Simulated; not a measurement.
**CsICl2: do energies and stresses tell the same story?**

The calculation used DFT PBE, scalar-relativistic, plane waves, PAW.

Plane waves to 420 eV, a k mesh through Γ of 6×6×6 on the computed 4-atom cell and Gaussian smearing (0.02 eV); no spin polarisation.

Relaxed cell: R-3m, a = 6.542 Å, b = 6.542 Å, c = 12.669 Å, α = 90.00°, β = 90.00°, γ = 120.00°, 4 atoms in the primitive cell. Whether it is the stable form of this composition wasn't checked.

Energies at zero smearing and pressures from the stress tensor, at volumes with shape and atoms relaxed:
```
V (Å³/atom) E − E(first) (meV/atom) P (GPa)
     34.440                     0.00    1.508
     35.614                    -9.16    1.005
     36.788                   -15.00    0.597
     37.963                   -18.13    0.266
     39.137                   -19.08    0.001
     40.311                   -18.25   -0.209
     41.485                   -15.98   -0.388
     43.050                   -11.20   -0.578
```

Check P = −dE/dV between neighbouring volumes, and get the bulk modulus from the pressures alone.

With 1 eV/Å³ = 160.2 GPa:
| middle V (Å³/atom) | −ΔE/ΔV (GPa) | mean P (GPa) |
| --- | --- | --- |
| 35.027 | 1.250 | 1.256 |
| 36.201 | 0.796 | 0.801 |
| 37.376 | 0.428 | 0.432 |
| 38.550 | 0.129 | 0.133 |
| 39.724 | -0.113 | -0.104 |
| 40.898 | -0.309 | -0.299 |
| 42.268 | -0.490 | -0.483 |

The two differ by 0.011 GPa at most. The mean of two end pressures misses the average over a step by about ΔV² P″/12, up to 0.008 GPa here; with that taken off 0.007 GPa remains. Around V = 39.137 Å³/atom, the two neighbours give B = −V ΔP/ΔV = 39.137 × 0.476 / 2.348 = 7.9 GPa, against B0 = 8.1 GPa from the Birch–Murnaghan fit of the energies.

Cost: 9 runs of about 2.5 core-minutes in all, on Intel Xeon 6975P-C (Granite Rapids) (shared hosts).